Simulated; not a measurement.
# TePb under changes of volume

One of the cells (33.730 Å³/atom); the others are scaled copies at fixed shape and fractional positions:

```
Pb Te
1.0
     0.00000    3.23100    3.23100
     3.23100    0.00000    3.23100
     3.23100    3.23100    0.00000
Pb Te
1 1
Direct
  0.00000 0.00000 0.00000
  0.50000 0.50000 0.50000
```

- Program: an electronic-structure code
- Functional: r2SCAN
- Potentials or basis: all-electron LAPW, scalar-relativistic
- Cutoff: 179 eV (chosen from the basis error)
- Basis error allowed: 0.001 eV/atom
- k mesh: 7 × 7 × 7
- Occupations: fermi-dirac, width 0.05 eV
- Spin: no spin polarisation

```tsv
volume (Å³/atom)	energy over the lowest point (meV/atom)	pressure (GPa)
31.706	45.17	5.0
32.380	26.91	3.7
33.055	13.77	2.6
33.730	5.20	1.5
34.404	?	?
35.079	0.00	-0.2
35.753	2.58	-1.0
```

Q: What does the run at 34.404 Å³/atom give?

A: Energy over the lowest point 0.75 meV/atom; pressure 0.6 GPa.

Worked out: A Birch-Murnaghan fit of order 3 (a polynomial in V^(-2/3)) to the other rows has its minimum at 34.88 Å³/atom with B0 = V·E''(V) = 42 GPa and B' = 4.5. It gives 0.76 meV/atom at 34.404 Å³/atom, against the run's 0.75, and -dE/dV = 0.6 GPa, against 0.6.

Energies are extrapolated to zero smearing.

Time and hardware: 7 timed runs behind this (r2SCAN single point; inputs of 2 atoms) took 10 to 12 s of wall time each (median 11 s), on one thread of Arm Neoverse V1. Launch command: `dft run input.yaml --threads 1 --pin off --max-ram 3072MiB --backend cpu --events-out ev --progress --plain --runs-dir out`. The hosts were shared, so the times are rough. The program was a development build.
